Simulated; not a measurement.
# Two states of Rb2CoF6

```xyz
9
Lattice="0.0000 4.2319 4.2319 4.2319 0.0000 4.2319 4.2319 4.2319 0.0000" Properties=species:S:1:pos:R:3 pbc="T T T"
F     1.6504    4.2319    4.2319
F     4.2319    1.6504    4.2319
F     6.8134    4.2319    4.2319
F     4.2319    6.8134    4.2319
F     4.2319    4.2319    1.6504
F     4.2319    4.2319    6.8134
Rb    2.1160    2.1160    2.1160
Rb    6.3479    6.3479    6.3479
Co    0.0000    0.0000    0.0000
```

Level: PBE, with U = 2.84 eV and J = 0.81 eV on Co d (all-electron-ortho-atomic projectors); 420 eV; 5×5×5 Γ-centred mesh; fermi-dirac occupations (width 0.1 eV); the program, fixed geometry.

State A: Co9 up (collinear spin). State B: no moments (no spin polarisation).

Task: Which state is lower, and how do they differ?

Result: State A is lower by 63.3 meV an atom at zero smearing; in free energy at this smearing B lies +48.7 meV an atom from A.

```json
{"state": "A", "free energy (meV/atom)": "0.0", "largest moment in a small sphere (μB)": "0.73", "net moment (μB/cell)": "1.00", "gap on mesh (eV)": "1.35", "pressure (GPa)": "19.7", "largest force (eV/Å)": "5.50"}
{"state": "B", "free energy (meV/atom)": "48.7", "largest moment in a small sphere (μB)": "0.00", "net moment (μB/cell)": "0.00", "gap on mesh (eV)": "metal", "pressure (GPa)": "19.5", "largest force (eV/Å)": "5.44"}
```

Origin: a database entry at a rescaled volume. Caveats: the state breaks the symmetry of the cell; forces this large suggest misplaced atoms in the database entry; atoms or cell far from equilibrium; gaps of Fe, Co and Ni magnets come out low on these datasets; odd electron count without spin polarisation, so a magnetic state may lie lower; the Fermi level lies in a narrow band between gaps, which spin or distortion may split.

Of two timed runs behind this (inputs of 9 atoms), the shorter took 28 s of wall time and the longer 97 s, on 2 threads (processor not recorded). The program was a development build.
